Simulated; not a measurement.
**Ti2O: input and output of an SCF run**

Ti2O is taken in the coordinates of a database entry, unrelaxed (space group P-3m1), 3 atoms in the cell. Forces or pressure are large there, so the entry is far from the computed equilibrium and may be faulty or of a sample under other conditions, or the chosen U doesn't suit it. Source: COD entry 1532773, which need not be the ambient phase.

These are results of an electronic-structure code, DFT, PBE+U, PAW, plane waves, scalar-relativistic, not measurements.

The input:

```yaml
crystal:
  lattice:
    - [2.91939802, 0.0, 0.0]
    - [-1.45969901, 2.52827285, 0.0]
    - [0.0, 0.0, 4.713]
  atoms:
    - { symbol: Ti, position: [0.66666667, 0.33333333, 0.27874], spin: 1.0 }
    - { symbol: Ti, position: [0.33333333, 0.66666667, 0.72126], spin: -1.0 }
    - { symbol: O, position: [0.0, 0.0, 0.0] }
magnetization:
  spin_polarized: true
hamiltonian:
  xc: pbe
  pseudopotentials: { kind: paw }
  hubbard: { sites: [{ species: Ti, l: d, u_eff: 3.0 }] }
basis:
  ecutwfc: 420
kpoints:
  mp_grid: { grid: [9, 9, 5] }
scf:
  occupations: { method: fermi_dirac, width: 0.05 }
  lower_state_search: standard
output:
  forces: true
  stress: true
```

Command:
```sh
dft run input.yaml --threads 2 --pin off --max-ram 5120MiB --backend cpu --events-out ev --progress --plain --runs-dir out
```

Program output, abridged:

```
Ti: projections on atomic orbitals take those of the free atom [Ne] 3s2 3p6 3d2 4s2, of charge +0.00 (hamiltonian.pseudopotentials.projection_atoms); the dataset's partial waves leave at most 4.1e-7 of an orbital's norm unspanned inside its sphere
O: projections on atomic orbitals take those of the free atom [He] 2s2 2p4, of charge +0.00 (hamiltonian.pseudopotentials.projection_atoms); the dataset's partial waves leave at most 1.9e-8 of an orbital's norm unspanned inside its sphere
the run goes by scf.lower_state_search standard: where its kind and settings allow, a search for a lower-energy state can add stability tests and further SCF calculations, which can take several times, in some runs tens of times, as long as the SCF (see the manual's entry of the key); [...]
Pseudopotentials: kind: paw
Pseudopotential: Ti, paw, valence charge 12, recommended cutoff 420 eV (normal), Ti.paw
Pseudopotential: O, paw, valence charge 6, recommended cutoff 420 eV (normal), O.paw
Functional definition: PBE
Crystal: 3 atoms, lattice volume = 34.787 Å³
Basis set: ecut = 420 eV, 687 PW (Γ), exchange–correlation on 40×40×64 points (8 copies of the dense FFT grid, shifted against one another)
Bands: 20, of which v1, the nominal top of the filled ones, is band 15 counted from 1 (14 counted from 0)
Symmetry: 6 space group operations
Space group: P3m1 (ITA 156), of the structure as read, at distance tolerance 3.3e-5 Å
Magnetic group: BNS 164.87 (UNI 1317), of the structure as read, at distance tolerance 3.3e-5 Å
k-points: 50 of 405 (time reversal used)
Non-local potential: Ti, projectors of the file, l = 0: 3, l = 1: 2, l = 2: 3, l = 3: 1
Non-local potential: O, projectors of the file, l = 0: 2, l = 1: 2, l = 2: 1
Initial density: superposition of atomic densities (chi_scale 0.1, normalization cell, long waves kept (reshape's long-wave potential 0.13 eV rms))
Starting moments: Σ|m| = 2 μB on 2 of 3 sites
Starting magnetic order: antiferromagnet; an inversion exchanges its spin sublattices: spin-degenerate at every k-point
Initial wavefunctions: pseudopotential atomic-orbital guess
Functional: x = pbe(κ = 0.804, μ = 0.2195149727645171), c = pbe(β = 0.06672455060314922)
SCF iter   1: F=—  HF=-5567.059431 eV  |F-HF|=—  |Δ(HF+E_count)|=         —  Δρ=8.77e-2 (↑8.77e-2 ↓8.77e-2)  dr2=2.01e1  dr2_m=2.97e-1  M=0.000 μB ∫|m|=1.358 μB  β_m=0.30  ethr=3.10e-3  ⟨swp⟩=4.5  Hψ=7742  notcnv=0
preconditioner: auto → none  [metal: Δε(μ)=0.104 eV  Ē_g=7.134 eV  σ=0.050 eV  W_gap=0.39  n_scr=8 (ndim 8)  ℏωp=23.6 eV  f_vac=0.000  D(μ)=1.02/eV (n_scr^D=2)  sad-step TF]
SCF iter   2: F=—  HF=-5565.120166 eV  |F-HF|=—  |Δ(HF+E_count)|=    1.94e0  Δρ=4.38e-2 (↑4.38e-2 ↓4.38e-2)  dr2=6.97e0  dr2_m=2.08e-1  M=0.000 μB ∫|m|=1.237 μB  β_m=0.30  ethr=3.10e-3  ⟨swp⟩=2.0  Hψ=3998  notcnv=0  defer=8
SCF iter   3: F=—  HF=-5563.494479 eV  |F-HF|=—  |Δ(HF+E_count)|=    1.63e0  Δρ=2.26e-2 (↑2.26e-2 ↓2.26e-2)  dr2=5.41e-1  dr2_m=8.85e-2  M=-0.000 μB ∫|m|=1.289 μB  β_m=0.30  ethr=3.10e-3  ⟨swp⟩=3.3  Hψ=4408  notcnv=0
SCF iter   4: F=—  HF=-5563.400222 eV  |F-HF|=—  |Δ(HF+E_count)|=   9.43e-2  Δρ=1.49e-2 (↑1.49e-2 ↓1.49e-2)  dr2=5.43e-2  dr2_m=4.73e-2  M=0.000 μB ∫|m|=1.293 μB  β_m=0.30  ethr=1.80e-3  ⟨swp⟩=2.0  Hψ=3592  notcnv=0
SCF iter   5: F=—  HF=-5563.429941 eV  |F-HF|=—  |Δ(HF+E_count)|=   2.97e-2  Δρ=9.82e-3 (↑9.82e-3 ↓9.80e-3)  dr2=4.00e-3  dr2_m=2.86e-2  M=-0.000 μB ∫|m|=1.280 μB  β_m=0.30  ethr=1.81e-4  ⟨swp⟩=2.2  Hψ=3760  notcnv=0
SCF iter   6: F=—  HF=-5563.454955 eV  |F-HF|=—  |Δ(HF+E_count)|=   2.50e-2  Δρ=7.02e-3 (↑6.90e-3 ↓7.02e-3)  dr2=5.70e-4  dr2_m=1.50e-2  M=0.000 μB ∫|m|=1.288 μB  β_m=0.30  ethr=1.33e-5  ⟨swp⟩=2.2  Hψ=3522  notcnv=0
SCF iter   7: F=—  HF=-5563.469201 eV  |F-HF|=—  |Δ(HF+E_count)|=   1.42e-2  Δρ=5.31e-3 (↑5.31e-3 ↓4.98e-3)  dr2=4.28e-4  dr2_m=8.21e-3  M=-0.001 μB ∫|m|=1.294 μB  β_m=0.30  ethr=1.90e-6  ⟨swp⟩=2.1  Hψ=3553  notcnv=0
Mixer restart at iter 7: flushing history
spin-set hold released at iteration 7 (site moments contracting): the magnetisation degrees of freedom join the quasi-Newton model from the next iteration; the mixer history was flushed
SCF iter   8: F=—  HF=-5563.478308 eV  |F-HF|=—  |Δ(HF+E_count)|=   9.11e-3  Δρ=4.20e-3 (↑3.47e-3 ↓4.20e-3)  dr2=1.32e-3  dr2_m=4.43e-3  M=0.001 μB ∫|m|=1.303 μB  β_m=0.65  ethr=1.43e-6  ⟨swp⟩=2.1  Hψ=3618  notcnv=0
SCF iter   9: F=—  HF=-5563.516399 eV  |F-HF|=—  |Δ(HF+E_count)|=   3.81e-2  Δρ=1.02e-2 (↑9.43e-3 ↓1.02e-2)  dr2=3.00e-1  dr2_m=1.50e-3  M=-0.018 μB ∫|m|=1.343 μB  β_m=0.27  ethr=1.43e-6  ⟨swp⟩=3.6  Hψ=5282  notcnv=0  recentre
SCF iter  10: F=—  HF=-5563.492619 eV  |F-HF|=—  |Δ(HF+E_count)|=   2.38e-2  Δρ=1.57e-3 (↑1.57e-3 ↓1.47e-3)  dr2=2.81e-4  dr2_m=6.14e-4  M=0.001 μB ∫|m|=1.344 μB  β_m=0.70  ethr=1.43e-6  ⟨swp⟩=2.9  Hψ=5054  notcnv=0
SCF iter  11: F=—  HF=-5563.501450 eV  |F-HF|=—  |Δ(HF+E_count)|=   8.83e-3  Δρ=2.03e-3 (↑2.03e-3 ↓2.00e-3)  dr2=2.09e-3  dr2_m=9.38e-4  M=-0.000 μB ∫|m|=1.464 μB  β_m=0.85  ethr=9.36e-7  ⟨swp⟩=2.6  Hψ=4318  notcnv=0
SCF iter  12: F=—  HF=-5563.504818 eV  |F-HF|=—  |Δ(HF+E_count)|=   3.37e-3  Δρ=2.56e-3 (↑2.56e-3 ↓2.46e-3)  dr2=4.75e-3  dr2_m=1.02e-3  M=0.000 μB ∫|m|=1.528 μB  β_m=0.14  ethr=9.36e-7  ⟨swp⟩=2.9  Hψ=4293  notcnv=0
SCF iter  13: F=—  HF=-5563.505404 eV  |F-HF|=—  |Δ(HF+E_count)|=   5.86e-4  Δρ=1.54e-3 (↑1.54e-3 ↓1.45e-3)  dr2=1.78e-4  dr2_m=6.73e-4  M=0.000 μB ∫|m|=1.572 μB  β_m=0.76  ethr=9.36e-7  ⟨swp⟩=3.1  Hψ=4065  notcnv=0
SCF iter  14: F=—  HF=-5563.508641 eV  |F-HF|=—  |Δ(HF+E_count)|=   3.24e-3  Δρ=1.57e-3 (↑1.54e-3 ↓1.57e-3)  dr2=5.51e-5  dr2_m=7.46e-4  M=-0.000 μB ∫|m|=1.652 μB  β_m=0.17  ethr=5.94e-7  ⟨swp⟩=2.1  Hψ=3661  notcnv=0
SCF iter  15: F=—  HF=-5563.511967 eV  |F-HF|=—  |Δ(HF+E_count)|=   3.33e-3  Δρ=1.18e-3 (↑1.18e-3 ↓1.10e-3)  dr2=5.90e-5  dr2_m=3.73e-4  M=0.000 μB ∫|m|=1.759 μB  β_m=0.12  ethr=1.84e-7  ⟨swp⟩=2.9  Hψ=4339  notcnv=0
SCF iter  16: F=—  HF=-5563.516303 eV  |F-HF|=—  |Δ(HF+E_count)|=   4.34e-3  Δρ=6.53e-4 (↑6.53e-4 ↓6.47e-4)  dr2=6.63e-5  dr2_m=8.48e-5  M=0.000 μB ∫|m|=1.923 μB  β_m=0.48  ethr=1.84e-7  ⟨swp⟩=3.0  Hψ=4786  notcnv=0
SCF iter  17: F=—  HF=-5563.515583 eV  |F-HF|=—  |Δ(HF+E_count)|=   7.21e-4  Δρ=1.70e-3 (↑8.76e-4 ↓1.70e-3)  dr2=7.83e-4  dr2_m=4.91e-4  M=0.002 μB ∫|m|=2.141 μB  β_m=0.43  ethr=1.84e-7  ⟨swp⟩=3.2  Hψ=4966  notcnv=0  defer=2  recentre
SCF iter  18: F=—  HF=-5563.517505 eV  |F-HF|=—  |Δ(HF+E_count)|=   1.92e-3  Δρ=3.68e-4 (↑3.68e-4 ↓2.79e-4)  dr2=2.88e-5  dr2_m=2.20e-5  M=-0.000 μB ∫|m|=2.034 μB  β_m=0.71  ethr=1.84e-7  ⟨swp⟩=2.9  Hψ=4414  notcnv=0  defer=2
SCF iter  19: F=—  HF=-5563.517487 eV  |F-HF|=—  |Δ(HF+E_count)|=   1.82e-5  Δρ=4.19e-4 (↑4.19e-4 ↓1.36e-4)  dr2=1.14e-4  dr2_m=1.89e-5  M=0.001 μB ∫|m|=1.987 μB  β_m=0.59  ethr=9.61e-8  ⟨swp⟩=2.5  Hψ=3839  notcnv=0  defer=2
SCF iter  20: F=—  HF=-5563.517574 eV  |F-HF|=—  |Δ(HF+E_count)|=   8.71e-5  Δρ=1.90e-4 (↑1.90e-4 ↓4.60e-5)  dr2=2.81e-5  dr2_m=3.24e-6  M=0.000 μB ∫|m|=2.009 μB  β_m=0.57  ethr=9.61e-8  ⟨swp⟩=2.1  Hψ=3339  notcnv=0  defer=2
SCF iter  21: F=—  HF=-5563.517575 eV  |F-HF|=—  |Δ(HF+E_count)|=   5.49e-7  Δρ=1.19e-4 (↑7.64e-5 ↓1.19e-4)  dr2=2.86e-6  dr2_m=2.87e-6  M=0.000 μB ∫|m|=2.029 μB  β_m=0.58  ethr=9.36e-8  ⟨swp⟩=2.1  Hψ=3343  notcnv=0  defer=2
SCF iter  22: F=—  HF=-5563.517586 eV  |F-HF|=—  |Δ(HF+E_count)|=   1.10e-5  Δρ=2.71e-5 (↑1.72e-5 ↓2.71e-5)  dr2=2.73e-7  dr2_m=1.18e-7  M=0.000 μB ∫|m|=2.021 μB  β_m=0.53  ethr=9.53e-9  ⟨swp⟩=2.1  Hψ=3502  notcnv=0  defer=2
iter 23 did not close the SCF: its close was put off for a magnetic moment that had not settled (scf_convergence_deferred on its scf_iter line)
SCF iter  23: F=-5563.517586 eV  HF=-5563.517586 eV  |F-HF|=4.06e-10  |Δ(HF+E_count)|=   4.59e-7  Δρ=9.79e-6 (↑9.79e-6 ↓9.46e-6)  dr2=4.50e-8  dr2_m=2.06e-8  M=0.000 μB ∫|m|=2.020 μB  β_m=0.56  ethr=3.33e-10  ⟨swp⟩=2.1  Hψ=6841  notcnv=0
iter 24 did not close the SCF: its close was put off for a magnetic moment that had not settled (scf_convergence_deferred on its scf_iter line)
SCF iter  24: F=-5563.517586 eV  HF=-5563.517586 eV  |F-HF|=1.63e-9  |Δ(HF+E_count)|=   6.44e-8  Δρ=5.63e-6 (↑2.58e-6 ↓5.63e-6)  dr2=1.34e-8  dr2_m=3.40e-9  M=0.000 μB ∫|m|=2.019 μB  β_m=0.62  ethr=1.50e-10  ⟨swp⟩=2.0  Hψ=6544  notcnv=0
SCF iter  25: F=-5563.517586 eV  HF=-5563.517586 eV  |F-HF|=1.51e-8  |Δ(HF+E_count)|=   1.25e-8  Δρ=3.77e-6 (↑3.77e-6 ↓2.71e-6)  dr2=2.03e-8  dr2_m=1.14e-9  M=0.000 μB ∫|m|=2.019 μB  ethr=4.45e-11  ⟨swp⟩=2.0  Hψ=5822  notcnv=0
SCF 1 converged in 25 iterations: F = -5563.517586 eV  dr2 = 2.03e-8
  greatest PAW one-centre occupation: 0.999 electrons in one spin orbital (limit 2), on the Ti atom at site 0 (counted from 0), in its partial waves of l = 0
the last iteration of the SCF fills more bands at one k-point than at another: 14 at σ=↑ k=0 and 16 at σ=↑ k=2; 14 at σ=↓ k=0 and 16 at σ=↓ k=2 (a band counts as filled where it holds over half of its capacity, the bands of one level by their mean; [...]
SCF converged after 25 iterations
Magnetization: 0.0000 μB (15.0000 up, 15.0000 down)
Absolute magnetization: 2.0190 μB (∫|ρ↑−ρ↓|, with the PAW one-centre terms)
Spin contamination: 0.6880 ħ² per cell (⟨S²⟩ above its minimum at these occupations)
Per-site moments (μB) at R_I (Å): [(0.6642, 0.8815), (-0.6642, 0.8815), (-5.4733e-6, 0.8815)]
Free energy (F): -5563.517586 eV
Harris-Foulkes:  -5563.517586 eV  (|F-HF|=1.51e-8)
Internal energy: -5563.513716 eV  (E = F + TS)
E sigma→0 (E₀):  -5563.515651 eV
Entropy (-TS):   -0.003870 eV (-1.290 meV/atom)
Fermi energy:    16.665207 eV
--- Per-component energies (eV) ---
  E_band       = -231.339994
  E_kinetic    = 728.312044
  E_local      = -1668.150041  (includes V_loc(G=0)·N_el)
  E_nonlocal   = 63.702673
  E_hartree    = 681.563106
  E_xc         = -272.153339
  E_vxc        = -342.745346  (∫ρ·V_xc dr)
  E_hubbard    = 5.477618  (on-site DFT+U / exact-exchange correction)
  E_vhub       = 2.407684  (the Hubbard potential's part of the band-sum identity)
  E_paw        = -2253.911904  (= ΣΔE_a)
  E_vpaw       = -377.994947  (= ΣTr[D̂ρ^β])
  E_aug_tail   = 0.002674  (compensation charges beyond the density's cutoff)
  E_ewald      = -2848.356546
  E_smearing   = -0.003870  (= −TS)
  E_closure    = -0.000000  (closes the sum)
  Σ components = -5563.517586   (vs F -5563.517586, Δ=0.00e0)
--- Forces (eV/Å), atoms counted from 1 ---
  atom   1  Ti    -0.00000000     0.00000000    -1.39365738
  atom   2  Ti     0.00000000    -0.00000000     1.39352797
  atom   3  O      0.00000000    -0.00000000    -0.00011428
  max |Σ_I F_I| component: 2.44e-4 eV/Å
--- Stress (GPa, compression-positive) ---
       17.337137       0.000000       0.000000
        0.000000      17.337137       0.000000
        0.000000       0.000000      29.526004
  P = ⅓ Tr σ = 21.4001 GPa (214.001 kbar)
```

Among 14 converged runs of this cell from various starts and settings, this end is the lowest found.

The log names the space group P3m1, not the crystal's P-3m1, as the starting moments make like atoms unequal.

A small moment in a metal is sensitive to the mesh and the smearing. A static U favours moments and orbital order; the result depends on U and need not be the measured state. The mesh is too coarse to rank close states of a metal with certainty: differences of some tens of meV/atom may change, at times in sign.

The run took 10 s on 2 threads of Arm Neoverse V2 (shared host), peak memory 0.4 GiB.
